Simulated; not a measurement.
## BaSrO₂ (P4/mmm), two-dimensional strain map

Method: DFT PBEsol, scalar-relativistic, plane waves, PAW. Settings: plane waves to 420 eV, k-mesh 8×8×6 (Γ-centred), Gaussian smearing 0.05 eV. No spin polarisation. Energies are free energies at this smearing, counted from the undisturbed cell; pressure is positive in compression.

The starting cell (as given, not relaxed at this level; it stands at -4.3 GPa, and it needn't be the usual structure):

```
CELL_PARAMETERS angstrom
3.84186 0.00000 0.00000
0.00000 3.84186 0.00000
0.00000 0.00000 5.42780
ATOMIC_POSITIONS crystal
Ba 0.50000 0.50000 0.50000
Sr 0.00000 0.00000 0.00000
O 0.50000 0.50000 0.00000
O 0.00000 0.00000 0.50000
```

The cell is strained by p along both x and y and by q along z, fractional coordinates fixed. Points are written (p, q).

Energy above the undisturbed cell in meV/atom (a dash: not computed):

```csv
p \ q,-0.050,-0.025,0.000,0.050
-0.050,32.1,?,6.3,20.9
0.000,-5.0,–,0.0,40.9
0.050,?,–,93.3,159.3
```

Question: Fill in the withheld energies.

Answer: (-0.050, -0.025): 12.4; (0.050, -0.050): 59.4.

Timing: 10 of the runs behind this (PBEsol single point; inputs of 4 atoms) took 5.8 to 7.9 s of wall time each (median 7 s), on one thread (processor not recorded). The program was a development build.
